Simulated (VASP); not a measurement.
The system is Al4C3.

```
Al C
1.0
     1.66652    0.96216    8.30521
    -1.66652    0.96216    8.30521
     0.00000   -1.92433    8.30521
Al C
4 3
Direct
  0.86988 0.86988 0.86988
  0.13012 0.13012 0.13012
  0.70649 0.70649 0.70649
  0.29351 0.29351 0.29351
  0.78328 0.78328 0.78328
  0.21673 0.21673 0.21673
  0.00000 0.00000 0.00000
```

The cell comes from a database or a generator and needn't be the stable form of this composition.

```yaml
Program: VASP 6.6.1
Task: relaxation of cell and atoms
Functional: PBE
Potentials_or_basis: VASP PAW PBE potentials, release 64 (Al, C)
Cutoff: 600 eV
k_mesh: 6 × 6 × 6
Occupations: gaussian, width 0.1 eV
Spin: no spin polarisation
```

At the start: pressure 3.3 GPa; volume 11.41 Å³/atom.

Question: How do energy, volume and symmetry change on relaxing?

Answer: Over 5 steps the energy falls by 2.4 meV/atom and the volume is 11.65 Å³/atom (+2.0 %); space group R-3m (No. 166, to 0.05 Å).

The path:
```csv
step,energy change (eV),largest force (eV/Å),pressure (GPa),volume (Å³)
1,0.0000,0.0855,3.31,79.90
2,-0.0085,0.1149,-2.19,82.66
3,-0.0167,0.0608,0.00,81.51
4,-0.0168,0.0510,-0.03,81.53
5,-0.0169,0.0246,-0.02,81.53
```

Final structure:
```xyz
7
Lattice="1.6770 0.9682 8.3683 -1.6770 0.9682 8.3683 0.0000 -1.9364 8.3683" Properties=species:S:1:pos:R:3 pbc="T T T"
Al    0.0000    0.0000   21.8417
Al    0.0000    0.0000    3.2631
Al    0.0000    0.0000   17.7373
Al    0.0000    0.0000    7.3675
C     0.0000    0.0000   19.6639
C     0.0000    0.0000    5.4409
C     0.0000    0.0000    0.0000
```

The PBE cell relaxation behind this (7 atoms in its input) needed 6.9 min of wall time on one MPI rank of Intel Xeon 6975P-C (Granite Rapids). Command: `mpirun -np 1 vasp_std > vasp.out`. The host was shared with other jobs, which can slow a run.
